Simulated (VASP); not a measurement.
# NbC (Niobocarbide) (Fm-3m) in VASP: further runs

The runs below take NbC (Niobocarbide) through single point, relaxation of cell and atoms, with LDA, PBEsol+D3.

Program: VASP 6.6.1. These are calculated values, not measurements. Logs are shortened: lines on timing, memory, paths and dates and some standing lists are left out, and cuts for length are marked.

### Step 1. The crystal as given

It takes space group Fm-3m (No. 225, cubic). Conventional cell: a = 4.469 Å, b = 4.469 Å, c = 4.469 Å, α = 90.00°, β = 90.00°, γ = 90.00°. Nb (site symmetry m-3m) has 6 C at 2.23 Å as nearest neighbours. C (site symmetry m-3m) has 6 Nb at 2.23 Å as nearest neighbours.

### Step 2. Single point, LDA

Input file INCAR:

```
SYSTEM = NbC
  ALGO = Normal
  EDIFF = 1E-7
  ENCUT = 500
  ISIF = 2
  ISMEAR = 0
  LASPH = .True.
  LCHARG = .False.
  LREAL = .False.
  LWAVE = .False.
  NBANDS = 14
  NELM = 60
  PREC = Accurate
  SIGMA = 0.02
```

Input file KPOINTS:

```
k-points
0
Gamma
  10 10 10
  0 0 0
```

Input file POSCAR:

```
NbC
3.1601
    0.000000000000      0.707113698934      0.707113698934
    0.707113698934      0.000000000000      0.707113698934
    0.707113698934      0.707113698934      0.000000000000
Nb C
1 1
Direct
    0.0000000000      0.0000000000      0.0000000000
    0.5000000000      0.5000000000      0.5000000000
```

Potentials or basis: VASP PAW LDA potentials, release 64 (Nb_pv, C).

Launch:

```bash
$ cat potpaw_LDA.64/Nb_pv/POTCAR potpaw_LDA.64/C/POTCAR > POTCAR
$ mpirun -np 1 vasp_std > vasp.out
```

OUTCAR:

```text
SYSTEM = NbC
   EDIFF = 1E-7
   ENCUT = 500
   ISIF = 2
   ISMEAR = 0
   LASPH = .True.
   LREAL = .False.
   NELM = 60
   PREC = Accurate

 ion  position               nearest neighbor table
   1  0.000  0.000  0.000-   2 2.23   2 2.23   2 2.23   2 2.23   2 2.23   2 2.23
   2  0.500  0.500  0.500-   1 2.23   1 2.23   1 2.23   1 2.23   1 2.23   1 2.23

  LATTYP: Found a face centered cubic cell.
 ALAT       =     4.4691000000

  Lattice vectors:

 A1 = (   0.0000000000,   2.2345500000,   2.2345500000)
 A2 = (   2.2345500000,   0.0000000000,   2.2345500000)
 A3 = (   2.2345500000,   2.2345500000,   0.0000000000)

Analysis of symmetry for initial positions (statically):
=====================================================================
 Subroutine PRICEL returns:
 Original cell was already a primitive cell.

 Routine SETGRP: Setting up the symmetry group for a
 face centered cubic supercell.

 Subroutine GETGRP returns: Found 48 space group operations
 (whereof 48 operations were pure point group operations)
 out of a pool of 48 trial point group operations.

The static configuration has the point symmetry O_h .

Analysis of symmetry for dynamics (positions and initial velocities):
=====================================================================
 Subroutine PRICEL returns:
 Original cell was already a primitive cell.

 Routine SETGRP: Setting up the symmetry group for a
 face centered cubic supercell.

 Subroutine GETGRP returns: Found 48 space group operations
 (whereof 48 operations were pure point group operations)
 out of a pool of 48 trial point group operations.

The dynamic configuration has the point symmetry O_h .

 Subroutine INISYM returns: Found 48 space group operations
 (whereof 48 operations are pure point group operations),
 and found     1 'primitive' translations

----------------------------------------------------------------------------------------

                                     Primitive cell

  volume of cell :      22.3152

  direct lattice vectors                    reciprocal lattice vectors
     0.000000000  2.234550000  2.234550000    -0.223758699  0.223758699  0.223758699
     2.234550000  0.000000000  2.234550000     0.223758699 -0.223758699  0.223758699
     2.234550000  2.234550000  0.000000000     0.223758699  0.223758699 -0.223758699

  length of vectors
     3.160130916  3.160130916  3.160130916     0.387561435  0.387561435  0.387561435

  position of ions in fractional coordinates (direct lattice)
     0.000000000  0.000000000  0.000000000
     0.500000000  0.500000000  0.500000000

  ion indices of the primitive-cell ions
   primitive index   ion index
                 1           1
                 2           2

----------------------------------------------------------------------------------------

 KPOINTS: k-points

Automatic generation of k-mesh.
 Grid dimensions read from file:
 generate k-points for:   10   10   10

 Generating k-lattice:

  Cartesian coordinates                     Fractional coordinates (reciprocal lattice)
    -0.022375870  0.022375870  0.022375870     0.100000000  0.000000000  0.000000000
     0.022375870 -0.022375870  0.022375870     0.000000000  0.100000000  0.000000000
     0.022375870  0.022375870 -0.022375870     0.000000000  0.000000000  0.100000000

  Length of vectors
     0.038756143  0.038756143  0.038756143

  Shift w.r.t. Gamma in fractional coordinates (k-lattice)
     0.000000000  0.000000000  0.000000000

 Subroutine IBZKPT returns following result:
 ===========================================

 Found     47 irreducible k-points:

 Following reciprocal coordinates:
            Coordinates               Weight
  0.000000  0.000000  0.000000      1.000000
  0.100000  0.000000  0.000000      8.000000
  0.200000  0.000000  0.000000      8.000000
  0.300000  0.000000  0.000000      8.000000
  0.400000  0.000000  0.000000      8.000000
  0.500000  0.000000  0.000000      4.000000
[... 16 lines left out ...]
  0.300000  0.300000  0.000000      6.000000
[... 46 lines left out ...]
 fundamental gap:      0.0659417252
 Fermi energy:         7.3661382829

 k-point     1 :       0.0000    0.0000    0.0000
  band No.  band energies     occupation
      1     -23.8560      2.00000
      2     -23.8560      2.00000
      3     -23.8560      2.00000
      4      -5.8814      2.00000
      5       6.1008      2.00000
      6       6.1008      2.00000
      7       6.1008      2.00000
      8       7.4104      0.00175
      9       7.4104      0.00175
     10       7.4104      0.00175
     11       7.7821      0.00000
     12       7.7821      0.00000
     13      15.2108      0.00000
     14      18.2527      0.00000

 k-point     2 :       0.1000    0.0000    0.0000
  band No.  band energies     occupation
      1     -23.9435      2.00000
      2     -23.8641      2.00000
      3     -23.8641      2.00000
      4      -5.6234      2.00000
      5       5.1879      2.00000
      6       5.5637      2.00000
      7       5.5637      2.00000
      8       6.6307      2.00000
      9       6.6307      2.00000
     10       7.8609      0.00000
     11       9.5941      0.00000
     12       9.5941      0.00000
     13      15.6401      0.00000
     14      18.8360      0.00000

 k-point     3 :       0.2000    0.0000    0.0000
  band No.  band energies     occupation
      1     -24.1665      2.00000
      2     -23.8853      2.00000
      3     -23.8853      2.00000
      4      -4.9081      2.00000
      5       3.6329      2.00000
      6       4.2175      2.00000
      7       4.2175      2.00000
      8       7.2154      2.00000
      9       7.2154      2.00000
     10       8.4175      0.00000
     11      11.7592      0.00000
     12      11.7592      0.00000
     13      16.4660      0.00000
     14      20.0899      0.00000
[... 324 lines left out ...]
 k-point    23 :       0.3000    0.3000    0.0000
  band No.  band energies     occupation
      1     -24.3712      2.00000
      2     -24.0486      2.00000
      3     -24.0486      2.00000
      4      -4.2463      2.00000
      5       2.0501      2.00000
      6       4.0288      2.00000
      7       5.5359      2.00000
      8       5.5359      2.00000
      9       8.7984      0.00000
     10      10.7092      0.00000
     11      10.7092      0.00000
     12      13.7351      0.00000
     13      19.0733      0.00000
     14      21.8358      0.00000

 k-point    24 :       0.4000    0.3000    0.0000
  band No.  band energies     occupation
      1     -24.4778      2.00000
      2     -24.1055      2.00000
      3     -24.0791      2.00000
      4      -4.1047      2.00000
      5       2.2628      2.00000
      6       3.4919      2.00000
      7       5.1449      2.00000
      8       5.9962      2.00000
      9       9.6028      0.00000
     10      10.8436      0.00000
     11      11.0940      0.00000
     12      14.3294      0.00000
     13      18.8189      0.00000
     14      20.2735      0.00000

 [... further k-points ...]

------------------------ aborting loop because EDIFF is reached ----------------------------------------

  FORCE on cell =-STRESS in cart. coord.  units (eV):
  Direction    XX          YY          ZZ          XY          YZ          ZX
  --------------------------------------------------------------------------------------
  -------------------------------------------------------------------------------------
  Total       -0.5133422     -0.5133422     -0.5133422      0.0000000      0.0000000      0.0000000
  in kB      -36.8567777    -36.8567777    -36.8567777      0.0000000      0.0000000      0.0000000
  external PRESSURE =     -36.8567777 kB  Pullay stress =       0.0000000 kB

 VOLUME and BASIS-vectors are now :
 -----------------------------------------------------------------------------
  energy-cutoff  :      500.00
  volume of cell :       22.32
      direct lattice vectors                 reciprocal lattice vectors
     0.000000000  2.234550000  2.234550000    -0.223758699  0.223758699  0.223758699
     2.234550000  0.000000000  2.234550000     0.223758699 -0.223758699  0.223758699
     2.234550000  2.234550000  0.000000000     0.223758699  0.223758699 -0.223758699

 POSITION                                       TOTAL-FORCE (eV/Angst)
 -----------------------------------------------------------------------------------
      0.00000      0.00000      0.00000         0.000000      0.000000      0.000000
      2.23455      2.23455      2.23455        -0.000000     -0.000000     -0.000000
 -----------------------------------------------------------------------------------
    total drift:                                0.000000     -0.000000     -0.000000

  FREE ENERGIE OF THE ION-ELECTRON SYSTEM (eV)
  ---------------------------------------------------
  free  energy   TOTEN  =       -22.3593538231 eV

  energy  without entropy=      -22.3591864873  energy(sigma->0) =      -22.35927016
```

Run time: 11 s. Hardware: 1 thread of Intel Xeon Platinum 8488C (Sapphire Rapids), shared host; peak memory 0.13 GiB.

What came out:

| Item | Value |
| --- | --- |
| Free energy | -22.3594 eV |
| Pressure | -3.7 GPa |
| Band gap on the k mesh | none (metal or under the smearing width) |

### Step 3. Single point, LDA

Input file run.py:

```python
from ase.calculators.vasp import Vasp
from ase.dft.bandgap import bandgap
from ase.io import read

atoms = read('NbC.cif', primitive_cell=True, subtrans_included=False)
calc = Vasp(
    directory='calc',
    xc='lda',
    pp='LDA',
    setups='minimal',
    prec='Accurate',
    encut=500,
    ediff=1e-06,
    ismear=0,
    sigma=0.02,
    lreal=False,
    lasph=True,
    nelm=100,
    algo='Normal',
    isif=2,
    lwave=False,
    lcharg=False,
    kpts=[10, 10, 10],
    gamma=True,
    nbands=14,
)
atoms.calc = calc

print('energy (eV):', atoms.get_potential_energy())
print('free energy (eV):', atoms.get_potential_energy(force_consistent=True))
print('forces (eV/A):')
print(atoms.get_forces())
print('stress (eV/A^3, Voigt):', atoms.get_stress())
print('Fermi level (eV):', calc.get_fermi_level())
gap, top, bottom = bandgap(calc)
print('band gap (eV):', gap, 'from (spin, k, band)', top, 'to', bottom)
```

Input file NbC.cif:

```cif
data_NbC
_cell_length_a 4.46910000
_cell_length_b 4.46910000
_cell_length_c 4.46910000
_cell_angle_alpha 90.00000000
_cell_angle_beta 90.00000000
_cell_angle_gamma 90.00000000
_space_group_name_H-M_alt 'Fm-3m'
_space_group_name_Hall '-F 4 2 3'
_space_group_IT_number 225
loop_
_space_group_symop_operation_xyz
'x,y,z'
'-x,-y,-z'
'-y,x,z'
'y,-x,-z'
'-x,-y,z'
'x,y,-z'
'y,-x,z'
'-y,x,-z'
'x,-y,-z'
'-x,y,z'
'-y,-x,-z'
'y,x,z'
'-x,y,-z'
'x,-y,z'
'y,x,-z'
'-y,-x,z'
'z,x,y'
'-z,-x,-y'
'z,-y,x'
'-z,y,-x'
'z,-x,-y'
'-z,x,y'
'z,y,-x'
'-z,-y,x'
'-z,x,-y'
'z,-x,y'
'-z,-y,-x'
'z,y,x'
'-z,-x,y'
'z,x,-y'
'-z,y,x'
'z,-y,-x'
'y,z,x'
'-y,-z,-x'
'x,z,-y'
'-x,-z,y'
'-y,z,-x'
'y,-z,x'
'-x,z,y'
'x,-z,-y'
'-y,-z,x'
'y,z,-x'
'-x,-z,-y'
'x,z,y'
'y,-z,-x'
'-y,z,x'
'x,-z,y'
'-x,z,-y'
'x,y+1/2,z+1/2'
'-x,-y+1/2,-z+1/2'
'-y,x+1/2,z+1/2'
'y,-x+1/2,-z+1/2'
[... 63 lines left out ...]
'-z+1/2,y,-x+1/2'
'z+1/2,-x,-y+1/2'
'-z+1/2,x,y+1/2'
'z+1/2,y,-x+1/2'
'-z+1/2,-y,x+1/2'
'-z+1/2,x,-y+1/2'
'z+1/2,-x,y+1/2'
'-z+1/2,-y,-x+1/2'
'z+1/2,y,x+1/2'
'-z+1/2,-x,y+1/2'
'z+1/2,x,-y+1/2'
'-z+1/2,y,x+1/2'
'z+1/2,-y,-x+1/2'
'y+1/2,z,x+1/2'
'-y+1/2,-z,-x+1/2'
'x+1/2,z,-y+1/2'
'-x+1/2,-z,y+1/2'
'-y+1/2,z,-x+1/2'
'y+1/2,-z,x+1/2'
'-x+1/2,z,y+1/2'
'x+1/2,-z,-y+1/2'
'-y+1/2,-z,x+1/2'
'y+1/2,z,-x+1/2'
'-x+1/2,-z,-y+1/2'
'x+1/2,z,y+1/2'
'y+1/2,-z,-x+1/2'
'-y+1/2,z,x+1/2'
'x+1/2,-z,y+1/2'
'-x+1/2,z,-y+1/2'
'x+1/2,y+1/2,z'
'-x+1/2,-y+1/2,-z'
'-y+1/2,x+1/2,z'
'y+1/2,-x+1/2,-z'
'-x+1/2,-y+1/2,z'
'x+1/2,y+1/2,-z'
'y+1/2,-x+1/2,z'
'-y+1/2,x+1/2,-z'
'x+1/2,-y+1/2,-z'
'-x+1/2,y+1/2,z'
'-y+1/2,-x+1/2,-z'
'y+1/2,x+1/2,z'
'-x+1/2,y+1/2,-z'
'x+1/2,-y+1/2,z'
'y+1/2,x+1/2,-z'
'-y+1/2,-x+1/2,z'
'z+1/2,x+1/2,y'
'-z+1/2,-x+1/2,-y'
'z+1/2,-y+1/2,x'
'-z+1/2,y+1/2,-x'
'z+1/2,-x+1/2,-y'
'-z+1/2,x+1/2,y'
'z+1/2,y+1/2,-x'
'-z+1/2,-y+1/2,x'
'-z+1/2,x+1/2,-y'
'z+1/2,-x+1/2,y'
'-z+1/2,-y+1/2,-x'
'z+1/2,y+1/2,x'
'-z+1/2,-x+1/2,y'
'z+1/2,x+1/2,-y'
'-z+1/2,y+1/2,x'
'z+1/2,-y+1/2,-x'
'y+1/2,z+1/2,x'
'-y+1/2,-z+1/2,-x'
'x+1/2,z+1/2,-y'
'-x+1/2,-z+1/2,y'
'-y+1/2,z+1/2,-x'
'y+1/2,-z+1/2,x'
'-x+1/2,z+1/2,y'
'x+1/2,-z+1/2,-y'
'-y+1/2,-z+1/2,x'
'y+1/2,z+1/2,-x'
'-x+1/2,-z+1/2,-y'
'x+1/2,z+1/2,y'
'y+1/2,-z+1/2,-x'
'-y+1/2,z+1/2,x'
'x+1/2,-z+1/2,y'
'-x+1/2,z+1/2,-y'
loop_
_atom_site_label
_atom_site_type_symbol
_atom_site_symmetry_multiplicity
_atom_site_Wyckoff_symbol
_atom_site_fract_x
_atom_site_fract_y
_atom_site_fract_z
_atom_site_occupancy
Nb1 Nb 4 a 0.0000000000 0.0000000000 0.0000000000 1
C1 C 4 b 0.5000000000 0.0000000000 0.0000000000 1
```

Potentials or basis: VASP PAW LDA potentials, release 64 (Nb_pv, C).

Launch:

```bash
$ python run.py
```

Run time: 12 s. Hardware: 1 thread of Intel Xeon Platinum 8488C (Sapphire Rapids), shared host; peak memory 0.13 GiB.

Results (log left out):

```
Free energy            : -22.3594 eV
Pressure               : -3.7 GPa
Band gap on the k mesh : none (metal or under the smearing width)
```

Levels at points of the mesh, in eV from the Fermi level:
| k point | band 4 | band 5 | band 6 | band 7 | band 8 | band 9 | band 10 | band 11 | band 12 | band 13 |
| --- | --- | --- | --- | --- | --- | --- | --- | --- | --- | --- |
| (0.00, 0.00, 0.00) | -13.25 | -1.27 | -1.27 | -1.27 | 0.04 | 0.04 | 0.04 | 0.42 | 0.42 | 7.84 |
| (0.50, 0.00, 0.00) | -9.44 | -7.49 | -5.05 | -5.05 | 2.20 | 2.20 | 3.63 | 6.25 | 9.00 | 9.00 |
| (0.50, 0.50, 0.00) | -11.87 | -4.13 | -3.73 | -1.12 | -1.12 | 2.06 | 3.30 | 3.30 | 6.63 | 10.08 |

### Step 4. Relaxation of cell and atoms, PBEsol+D3

Input file run.py:

```python
from ase.calculators.vasp import Vasp
from ase.filters import FrechetCellFilter
from ase.io import read
from ase.optimize import BFGS

atoms = read('NbC.xyz')
calc = Vasp(
    directory='calc',
    xc='pbesol',
    pp='PBE',
    setups='recommended',
    prec='Accurate',
    encut=600,
    ediff=1e-07,
    ismear=0,
    sigma=0.05,
    lreal=False,
    lasph=True,
    nelm=100,
    algo='Fast',
    isif=2,
    lwave=False,
    lcharg=False,
    ivdw=11,
    kpts=[10, 10, 10],
    gamma=True,
)
atoms.calc = calc
opt = BFGS(FrechetCellFilter(atoms), trajectory='relax.traj')
converged = opt.run(fmax=0.005, steps=40)
print('converged:', converged)

print('energy (eV):', atoms.get_potential_energy())
print('free energy (eV):', atoms.get_potential_energy(force_consistent=True))
print('forces (eV/A):')
print(atoms.get_forces())
print('stress (eV/A^3, Voigt):', atoms.get_stress())
print('Fermi level (eV):', calc.get_fermi_level())
print('cell (A, degrees):', atoms.cell.cellpar())
print('volume (A^3):', atoms.get_volume())
print('scaled positions:')
print(atoms.get_scaled_positions())
```

Input file NbC.xyz:

```xyz
2
Lattice="0.0000000000 2.2345500000 2.2345500000 2.2345500000 0.0000000000 2.2345500000 2.2345500000 2.2345500000 0.0000000000" Properties=species:S:1:pos:R:3 pbc="T T T"
Nb     0.0000000000      0.0000000000      0.0000000000
C      2.2345500000      2.2345500000      2.2345500000
```

Potentials or basis: VASP PAW PBE potentials, release 64 (Nb_sv, C).

Launch:

```bash
$ python run.py
```

It took 4.2 min on 1 thread of Intel Xeon Platinum 8488C (Sapphire Rapids), shared host; peak memory 0.17 GiB.

Results (log left out):

| Quantity | Value |
| --- | --- |
| Free energy | -22.3879 eV |
| Relaxed volume | 10.85 Å³/atom |
| Relaxed cell | a = 3.131 Å, b = 3.131 Å, c = 3.131 Å, α = 60.00°, β = 60.00°, γ = 60.00° |
| Space group after relaxing (to 0.05 Å) | Fm-3m (No. 225) |
| Energy gained by relaxing | 8.0 meV/atom |
| Ionic steps | 4 |
| Pressure after relaxing | 0.0 GPa |
| Band gap on the k mesh | none (metal or under the smearing width) |
| Dispersion energy per atom | -0.261 eV |

The path:
| step | energy change (eV) | largest force (eV/Å) | pressure (GPa) | volume (Å³) |
| --- | --- | --- | --- | --- |
| 1 | 0.0000 | 0.0000 | -8.62 | 22.32 |
| 2 | -0.0116 | 0.0000 | -4.74 | 22.03 |
| 3 | -0.0161 | 0.0000 | 0.14 | 21.70 |
| 4 | -0.0161 | 0.0000 | 0.00 | 21.71 |

Final structure:
```xyz
2
Lattice="0.0000 2.2140 2.2140 2.2140 0.0000 2.2140 2.2140 2.2140 0.0000" Properties=species:S:1:pos:R:3 pbc="T T T"
Nb    0.0000    0.0000    0.0000
C     2.2140    2.2140    2.2140
```

Levels at points of the mesh, in eV from the Fermi level:
```csv
k point,band 6,band 7,band 8,band 9,band 10,band 11,band 12
"(0.00, 0.00, 0.00)",-1.25,-1.25,-1.25,-0.09,-0.09,-0.09,0.50
"(0.50, 0.00, 0.00)",-7.63,-5.14,-5.14,2.38,2.38,3.87,5.94
"(0.50, 0.50, 0.00)",-4.25,-3.72,-1.16,-1.16,2.22,3.53,3.53
```

Caveat: the PAW data sets were made with another functional, which shifts forces and pressure a little; pairwise dispersion overbinds metals, which lowers pressure and volume.
